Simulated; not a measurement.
Runs of the program on TiAs. Symmetry: P6_3/mmc, No. 194, hexagonal system. Conventional cell: a = 3.680 Å, b = 3.680 Å, c = 6.024 Å, α = 90.00°, β = 90.00°, γ = 120.00°. As (site symmetry -6m2) has 6 Ti at 2.60 Å as nearest neighbours. Ti (site symmetry -3m) is surrounded by 6 As at 2.60 Å. The cell is a database's computed one.

| level | U | hubbard projectors | double counting | gap on the mesh (eV) | pressure (GPa) |
| --- | --- | --- | --- | --- | --- |
| r2SCAN+U | Ti d U = 4 eV | ortho-atomic (the default) | fll (the default) | none | 5.8 |
| r2SCAN+U | Ti d U = 3 eV | ortho-atomic (the default) | fll (the default) | none | 3.7 |
| r2SCAN+U | Ti d U = 8 eV | ortho-atomic (the default) | fll (the default) | none | 15.4 |
| r2SCAN+U | Ti d U = 2 eV | ortho-atomic (the default) | fll (the default) | none | (a) |
| r2SCAN | - | - | - | none | (b) |
| r2SCAN+U | Ti d U = 5 eV | ortho-atomic (the default) | fll (the default) | none | 8.0 |
| r2SCAN+U | Ti d U = 1 eV | ortho-atomic (the default) | fll (the default) | none | 0.9 |
| r2SCAN+U | Ti d U = 6 eV | ortho-atomic (the default) | fll (the default) | none | (c) |

Alike in all rows: task projected density of states; potentials or basis built-in PAW; no spin polarisation; cell as given; k mesh 8 × 8 × 5; cutoff (eV) 500; smearing fermi-dirac 0.05 eV.

**Question.** Estimate the missing entries.

**Answer.** (a) 2.1; (b) -0.1; (c) 10.5.

Caveats: the PAW data sets come from PBE, with cores solved anew for the run's functional, which leaves a small shift of forces and pressure; U without spin polarisation on a metal has little footing (some runs); the U is typed as a test and isn't derived for this compound (some runs).

A k mesh can miss the band edges, and the runs leave out spin-orbit coupling on As.

A gap of «none» marks a metal or a gap under the smearing width.

Timing: 8 timed runs behind this (inputs of 4 atoms) took 14 to 17 s of wall time each (median 16 s), on 2 threads of Arm Neoverse V1. Launch command: `dft run input.yaml --threads 2 --pin off --max-ram 5632MiB --backend cpu --events-out ev --progress --plain --runs-dir out`. The hosts were shared with other jobs. The program was a development build.
